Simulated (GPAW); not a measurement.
# CoSi2 (Fm-3m) in GPAW: notebook, part 2 of 2

GPAW 26.7.0. Earlier steps stand in the parts before.

### 3 Relaxation of cell and atoms, PBEsol+D3, collinear spin, ferromagnetic start

run.py

```python
from ase import Atoms
from ase.calculators.mixing import SumCalculator
from ase.filters import FrechetCellFilter
from ase.io import write
from ase.optimize import BFGS
from dftd3.ase import DFTD3
from gpaw import GPAW, PW, setup_paths

setup_paths.insert(0, '.')

atoms = Atoms(['Co', 'Si', 'Si'],
              cell=[[0.0, 2.678, 2.678],
                    [2.678, 0.0, 2.678],
                    [2.678, 2.678, 0.0]],
              scaled_positions=[[0.0, 0.0, 0.0],
                                [0.75, 0.75, 0.75],
                                [0.25, 0.25, 0.25]],
              pbc=True)
atoms.set_initial_magnetic_moments([2.0, 0.0, 0.0])

calc = GPAW(mode=PW(600),
            xc='PBEsol',
            kpts={'size': (9, 9, 9), 'gamma': True},
            occupations={'name': 'fermi-dirac', 'width': 0.05},
            nbands=20,
            convergence={'density': 1e-05, 'forces': 0.0001},
            maxiter=150,
            txt='gpaw.txt')
atoms.calc = SumCalculator([calc, DFTD3(method='pbesol', damping='d3zero')])
opt = BFGS(FrechetCellFilter(atoms), trajectory='relax.traj', logfile='-')
done = opt.run(fmax=0.02, steps=60)
calc.write('gs.gpw')
write('result.traj', atoms)
print('Converged:', done)
print('Cell:', atoms.cell.cellpar().round(4))
print('Volume:', round(atoms.get_volume(), 4))
print(atoms.get_scaled_positions().round(5))
```

Potentials or basis: PAW data sets generated in the run's folder for this functional, pw.

Command:

```bash
gpaw-setup -f PBEsol Co Si
OMP_NUM_THREADS=1 python run.py
```

gpaw.txt:

```text
__  _  _
 | _ |_)|_||  |
 |__||  | ||/\| - 26.7.0

Input parameters:
  mode=PW(ecut=600.0),
  convergence={'density': 1e-05, 'forces': 0.0001},
  kpts=MonkhorstPack(size=(9, 9, 9), gamma=True),
  maxiter=150,
  nbands=20,
  occupations=Occupations(name='fermi-dirac', width=0.05),
  xc=XC(name='PBEsol')

Diagonalizing LCAO Hamiltonian
Converting LCAO to pw mode

                    Si

           Si

       Co

Atoms  # Å, Bohr magnetons
|   | symbol |        x |        y |        z |    initial magnetic moments |
|---|--------|----------|----------|----------|-----------------------------|
| 0 |     Co | 0.000000 | 0.000000 | 0.000000 | ( 0.0000,  0.0000,  2.0000) |
| 1 |     Si | 4.017000 | 4.017000 | 4.017000 | ( 0.0000,  0.0000,  0.0000) |
| 2 |     Si | 1.339000 | 1.339000 | 1.339000 | ( 0.0000,  0.0000,  0.0000) |

Unit cell  # Å
| periodic |        x |        y |        z |  lengths |    angles |
|----------|----------|----------|----------|----------|-----------|
|      yes | 0.000000 | 2.678000 | 2.678000 | 3.787264 | 60.000000 |
|      yes | 2.678000 | 0.000000 | 2.678000 | 3.787264 | 60.000000 |
|      yes | 2.678000 | 2.678000 | 0.000000 | 3.787264 | 60.000000 |

Number of symmetries: 48
Symmetry operations  # r_c * U_cc + t_c -> r_c
|    | kind |            matrix            |
|----|------|------------------------------|
|  0 |  σ   |  1, 0, 0,  1, 0,-1,  1,-1, 0 |
|  1 |  C2  |  1, 0, 0,  1,-1, 0,  1, 0,-1 |
|  2 |  E   |  1, 0, 0,  0, 1, 0,  0, 0, 1 |
|  3 |  σ   |  1, 0, 0,  0, 0, 1,  0, 1, 0 |
|  4 |  C4  |  1, 0,-1,  1, 0, 0,  1,-1, 0 |
|  5 |  S6  |  1, 0,-1,  1,-1, 0,  1, 0, 0 |
|  6 |  σ   |  1, 0,-1,  0, 1,-1,  0, 0,-1 |
|  7 |  C3  |  1, 0,-1,  0, 0,-1,  0, 1,-1 |
|  8 |  S6  |  1,-1, 0,  1, 0, 0,  1, 0,-1 |
[... 260 lines left out ...]
       Co

Atoms  # Å, Bohr magnetons
|   | symbol |        x |        y |        z |    initial magnetic moments |
|---|--------|----------|----------|----------|-----------------------------|
| 0 |     Co | 0.000000 | 0.000000 | 0.000000 | ( 0.0000,  0.0000,  0.0000) |
| 1 |     Si | 4.006564 | 4.006564 | 4.006564 | ( 0.0000,  0.0000,  0.0000) |
| 2 |     Si | 1.335521 | 1.335521 | 1.335521 | ( 0.0000,  0.0000,  0.0000) |

Unit cell  # Å
| periodic |         x |         y |         z |  lengths |    angles |
[... 285 lines left out ...]
| periodic |         x |        y |        z |  lengths |    angles |
|----------|-----------|----------|----------|----------|-----------|
|      yes | -0.000000 | 2.644196 | 2.644196 | 3.739459 | 60.000000 |
|      yes |  2.644196 | 0.000000 | 2.644196 | 3.739459 | 60.000000 |
|      yes |  2.644196 | 2.644196 | 0.000000 | 3.739459 | 60.000000 |

Number of symmetries: 48
Symmetry operations  # r_c * U_cc + t_c -> r_c
|    | kind |            matrix            |
|----|------|------------------------------|
|  0 |  σ   |  1, 0, 0,  1, 0,-1,  1,-1, 0 |
|  1 |  C2  |  1, 0, 0,  1,-1, 0,  1, 0,-1 |
|  2 |  E   |  1, 0, 0,  0, 1, 0,  0, 0, 1 |
|  3 |  σ   |  1, 0, 0,  0, 0, 1,  0, 1, 0 |
|  4 |  C4  |  1, 0,-1,  1, 0, 0,  1,-1, 0 |
|  5 |  S6  |  1, 0,-1,  1,-1, 0,  1, 0, 0 |
|  6 |  σ   |  1, 0,-1,  0, 1,-1,  0, 0,-1 |
|  7 |  C3  |  1, 0,-1,  0, 0,-1,  0, 1,-1 |
|  8 |  S6  |  1,-1, 0,  1, 0, 0,  1, 0,-1 |
[... 235 lines left out ...]
No gap
No difference between direct/indirect transitions

Stress tensor  # eV/Ang^3
|         x |         y |         z |
|-----------|-----------|-----------|
| -0.024872 |  0.000000 |  0.000000 |
|  0.000000 | -0.024872 | -0.000000 |
|  0.000000 | -0.000000 | -0.024872 |

Forces  # eV/Ang
|        x |        y |        z |
|----------|----------|----------|
| -0.00000 | -0.00000 | -0.00000 |  # Co   0
| -0.00000 | -0.00000 | -0.00000 |  # Si   1
|  0.00000 |  0.00000 |  0.00000 |  # Si   2
[... 7 lines left out ...]
       Co

Atoms  # Å, Bohr magnetons
|   | symbol |         x |         y |         z |    initial magnetic moments |
|---|--------|-----------|-----------|-----------|-----------------------------|
| 0 |     Co | -0.000000 | -0.000000 | -0.000000 | ( 0.0000,  0.0000, -0.0000) |
| 1 |     Si |  3.968297 |  3.968297 |  3.968297 | ( 0.0000,  0.0000,  0.0000) |
| 2 |     Si |  1.322766 |  1.322766 |  1.322766 | ( 0.0000,  0.0000,  0.0000) |

Unit cell  # Å
| periodic |         x |        y |        z |  lengths |    angles |
|----------|-----------|----------|----------|----------|-----------|
|      yes | -0.000000 | 2.645531 | 2.645531 | 3.741346 | 60.000000 |
|      yes |  2.645531 | 0.000000 | 2.645531 | 3.741346 | 60.000000 |
|      yes |  2.645531 | 2.645531 | 0.000000 | 3.741346 | 60.000000 |

Number of symmetries: 48
Symmetry operations  # r_c * U_cc + t_c -> r_c
|    | kind |            matrix            |
|----|------|------------------------------|
|  0 |  σ   |  1, 0, 0,  1, 0,-1,  1,-1, 0 |
|  1 |  C2  |  1, 0, 0,  1,-1, 0,  1, 0,-1 |
|  2 |  E   |  1, 0, 0,  0, 1, 0,  0, 0, 1 |
|  3 |  σ   |  1, 0, 0,  0, 0, 1,  0, 1, 0 |
|  4 |  C4  |  1, 0,-1,  1, 0, 0,  1,-1, 0 |
|  5 |  S6  |  1, 0,-1,  1,-1, 0,  1, 0, 0 |
|  6 |  σ   |  1, 0,-1,  0, 1,-1,  0, 0,-1 |
|  7 |  C3  |  1, 0,-1,  0, 0,-1,  0, 1,-1 |
|  8 |  S6  |  1,-1, 0,  1, 0, 0,  1, 0,-1 |
[... 233 lines left out ...]
No gap
No difference between direct/indirect transitions

Stress tensor  # eV/Ang^3
|         x |         y |         z |
|-----------|-----------|-----------|
| -0.022867 |  0.000000 | -0.000000 |
|  0.000000 | -0.022867 | -0.000000 |
| -0.000000 | -0.000000 | -0.022867 |

Forces  # eV/Ang
|        x |        y |        z |
|----------|----------|----------|
|  0.00000 | -0.00000 | -0.00000 |  # Co   0
|  0.00000 |  0.00000 | -0.00000 |  # Si   1
| -0.00000 |  0.00000 | -0.00000 |  # Si   2

# Writing to gs.gpw (mode='')
```

stdout:

```text
Step          Energy          fmax
BFGS:    0      -22.808022        0.546280
BFGS:    1      -22.818616        0.434412
BFGS:    2      -22.834271        0.022844
BFGS:    3      -22.834492        0.000803
Converged: True
Cell: [ 3.7413  3.7413  3.7413 60.     60.     60.    ]
Volume: 37.0313
[[0.   0.   0.  ]
 [0.75 0.75 0.75]
 [0.25 0.25 0.25]]
```

Wall time 2.8 min (1 thread of Arm Neoverse V2, shared host); peak memory 0.26 GiB.

Results:

```yaml
Free_energy: -22.8395 eV
Relaxed_volume: 12.34 Å³/atom
Relaxed_cell: a = 3.741 Å, b = 3.741 Å, c = 3.741 Å, α = 60.00°, β = 60.00°, γ = 60.00°
Space_group_after_relaxing_to_0.05_Å: Fm-3m (No. 225)
Energy_gained_by_relaxing: 8.8 meV/atom
Ionic_steps: 4
Pressure_after_relaxing: 0.0 GPa
Band_gap_on_the_k_mesh: none (metal or under the smearing width)
Net_moment: 0.00 μB per cell
Dispersion_energy_per_atom: -0.236 eV
```

The path:
| step | energy change (eV) | largest force (eV/Å) | pressure (GPa) | volume (Å³) |
| --- | --- | --- | --- | --- |
| 1 | 0.0000 | 0.0000 | -6.84 | 38.41 |
| 2 | -0.0106 | 0.0000 | -5.48 | 38.11 |
| 3 | -0.0262 | 0.0000 | 0.30 | 36.98 |
| 4 | -0.0265 | 0.0000 | -0.01 | 37.03 |

Final structure:
```
Co Si
1.0
     0.00000    2.64553    2.64553
     2.64553    0.00000    2.64553
     2.64553    2.64553    0.00000
Co Si
1 2
Direct
  0.00000 0.00000 0.00000
  0.75000 0.75000 0.75000
  0.25000 0.25000 0.25000
```

Caveat: each step starts from the last one's moments, so a moment once lost doesn't come back; the starting moments collapsed, and a magnetic state may lie lower; the real-space grid changes only in steps as the cell moves; pairwise dispersion overbinds metals, which lowers pressure and volume.
